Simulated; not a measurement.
Field gradients of Na₁₀SrSn₁₂ from run to run

Cell of run 1: a measured structure from the Crystallography Open Database (COD), taken as it stands.

```xyz
23
Lattice="-5.6088 5.6088 5.6088 5.6088 -5.6088 5.6088 5.6088 5.6088 -5.6088" Properties=species:S:1:pos:R:3 pbc="T T T"
Na    2.8044    5.6088    0.0000
Na    0.0000    2.8044    5.6088
Na    2.8044    0.0000    5.6088
Na    5.6088    2.8044    0.0000
Na    5.6088    0.0000    2.8044
Na    0.0000    5.6088    2.8044
Na    3.4315    3.4315    3.4315
Na   -2.1773    2.1773    2.1773
Na    2.1773    2.1773   -2.1773
Na    2.1773   -2.1773    2.1773
Sr    0.0000    0.0000    0.0000
Sn    1.0219    1.0219    3.1279
Sn    1.0219   -1.0219    8.0897
Sn    4.5869    4.5869   -2.4809
Sn   -1.0219    1.0219    8.0897
Sn    3.1279    1.0219    1.0219
Sn    8.0897    1.0219   -1.0219
Sn   -2.4809    4.5869    4.5869
Sn    8.0897   -1.0219    1.0219
Sn    1.0219    8.0897   -1.0219
Sn    1.0219    3.1279    1.0219
Sn   -1.0219    8.0897    1.0219
Sn    4.5869   -2.4809    4.5869
```

Atom numbers follow the list; atoms alike are taken as one site, whose name carries the number of the first.

Relaxed positions (PBE, cell held):

```
CELL_PARAMETERS angstrom
-5.60880 5.60880 5.60880
5.60880 -5.60880 5.60880
5.60880 5.60880 -5.60880
ATOMIC_POSITIONS crystal
Na 0.50000 0.25000 0.75000
Na 0.75000 0.50000 0.25000
Na 0.50000 0.75000 0.25000
Na 0.25000 0.50000 0.75000
Na 0.25000 0.75000 0.50000
Na 0.75000 0.25000 0.50000
Na 0.61392 0.61392 0.61392
Na 0.38608 0.00000 0.00000
Na 0.00000 0.00000 0.38608
Na 0.00000 0.38608 0.00000
Sr 0.00000 0.00000 0.00000
Sn 0.37466 0.37466 0.18490
Sn 0.62534 0.81024 0.00000
Sn 0.18976 0.18976 0.81510
Sn 0.81024 0.62534 0.00000
Sn 0.18490 0.37466 0.37466
Sn 0.00000 0.62534 0.81024
Sn 0.81510 0.18976 0.18976
Sn 0.00000 0.81024 0.62534
Sn 0.62534 0.00000 0.81024
Sn 0.37466 0.18490 0.37466
Sn 0.81024 0.00000 0.62534
Sn 0.18976 0.81510 0.18976
```

All runs are DFT with the program (plane waves and PAW, scalar-relativistic unless spin–orbit coupling is named, Γ-centred meshes, Fermi–Dirac smearing where given) in this cell.

Run 1: PBE, atoms as given; 420 eV, 4×4×4 k-points, smearing 0.05 eV.
Run 2: PBE, atoms relaxed; 420 eV, 4×4×4 k-points, smearing 0.05 eV.
Run 3: r2SCAN, at the relaxed atoms; 500 eV, 4×4×4 k-points, smearing 0.05 eV.

```json
{"run": "1", "Na1 V_zz (η)": "0.17 (0.00)", "Na7 V_zz (η)": "-0.16 (0.00)", "Sn V_zz (η)": "-8.40 (0.58)"}
{"run": "2", "Na1 V_zz (η)": "?", "Na7 V_zz (η)": "?", "Sn V_zz (η)": "?"}
{"run": "3", "Na1 V_zz (η)": "0.18 (0.00)", "Na7 V_zz (η)": "-0.14 (0.00)", "Sn V_zz (η)": "-9.53 (0.74)"}
```

V_zz in 10²¹ V/m²; 3 of the 4 sets of like atoms are followed.

Question: Estimate the row of run 2.

Answer: Na1: 0.17 (0.00); Na7: -0.13 (0.00); Sn: -8.18 (0.64). It lies nearest to run 1, from whose tensors on these sites it differs by 0.45 at most (largest principal value of the difference, on Sn). Taken one at a time, the functional (r2SCAN with its higher cutoff) moves the tensors on these sites by up to 1.58 (largest principal value of the change, on Sn), the positions of the atoms (as given or relaxed) by 0.45 (Sn).

Without spin–orbit coupling (the program notes it for Sn and Sr) the gradients can shift by some per cent, and by up to a factor of two, as the program warns. With these PAW files V_zz is typically within 2 to 3 % of all-electron values, but misses above 10 % occur on Sn. In runs 1, 2, 3 the gap is small for the k-mesh or the smearing, and small gradients can still move by 0.1 × 10²¹ V/m² or more. In run 1 the atoms aren't at the calculated equilibrium (largest force 0.28 eV/Å).

Run times: 3 timed runs behind this (inputs of 23 atoms) took 2.5 to 5.1 min of wall time each, on one thread of Arm Neoverse V2. Launch command: `dft run input.yaml --threads 1 --pin off --max-ram 3072MiB --backend cpu --events-out ev --progress --plain --runs-dir out`. The hosts were shared, and the program was a development build.
